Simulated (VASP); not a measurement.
Write the native input for VASP 6.6.1 that does the following.

```
Task                   : single point
Functional             : PBE
Potentials or basis    : VASP PAW PBE potentials, release 64 (Ba_sv, Fe, S)
Cutoff                 : 520 eV
k mesh                 : 6 × 6 × 6
Occupations            : fermi-dirac, width 0.05 eV
Spin                   : collinear spin, ferromagnetic start
Starting moments       : [0.0, 3.0, 3.0, 0.0, 0.0, 0.0, 0.0] μB
Further INCAR settings : ALGO = Normal; EDIFF = 1e-07; NBANDS = 38
```

The structure of BaFe2S4 lies in POSCAR:

```
BaFe2S4
1.0
   -3.9382160000      3.9382160000      2.6073800000
    3.9382160000     -3.9382160000      2.6073800000
    3.9382160000      3.9382160000     -2.6073800000
Ba Fe S
1 2 4
Direct
    0.0000000000      0.0000000000      0.0000000000
    0.0000000000      0.5000000000      0.5000000000
    0.5000000000      0.0000000000      0.5000000000
    0.0970885000      0.5970885000      0.1941770000
    0.9029115000      0.0970885000      0.5000000000
    0.5970885000      0.4029115000      0.5000000000
    0.4029115000      0.9029115000      0.8058230000
```

The cell comes from a database or a generator and needn't be the stable form of this composition.

One way to write it, as run:

INCAR

```
PREC = Accurate
ENCUT = 520
EDIFF = 1E-7
ISMEAR = -1
SIGMA = 0.05
LREAL = False
LASPH = True
NELM = 150
ALGO = Normal
ISIF = 2
LWAVE = False
LCHARG = False
ISPIN = 2
MAGMOM = 0 3 3 0 0 0 0
LORBIT = 11
LMAXMIX = 4
GGA = PE
NBANDS = 38
```

KPOINTS

```
regular mesh
0
Gamma
  6 6 6
```

Potentials or basis: VASP PAW PBE potentials, release 64 (Ba_sv, Fe, S).

Command:

```console
$ cat potpaw_PBE.64/Ba_sv/POTCAR potpaw_PBE.64/Fe/POTCAR potpaw_PBE.64/S/POTCAR > POTCAR
$ mpirun -np 1 vasp_std > vasp.out
```

Results of the run:

```
Pressure                                              : 0.1 GPa
Largest force                                         : 0.033 eV/Å
Band gap on the k mesh                                : none (metal or under the smearing width)
Net moment                                            : 2.08 μB per cell
Site moments                                          : Ba +0.02; Fe +0.81; S +0.04 μB
Valence electrons inside the program's atomic spheres : Ba 7.87; Fe 7.51; S 3.71
```

Caveat: only a ferromagnetic start was run, and an antiferromagnetic order may lie lower in energy.

Run time: 12 min on 1 thread of Intel(R) Xeon(R) Platinum 8488C (Sapphire Rapids), on a shared host, peak memory 0.59 GiB.
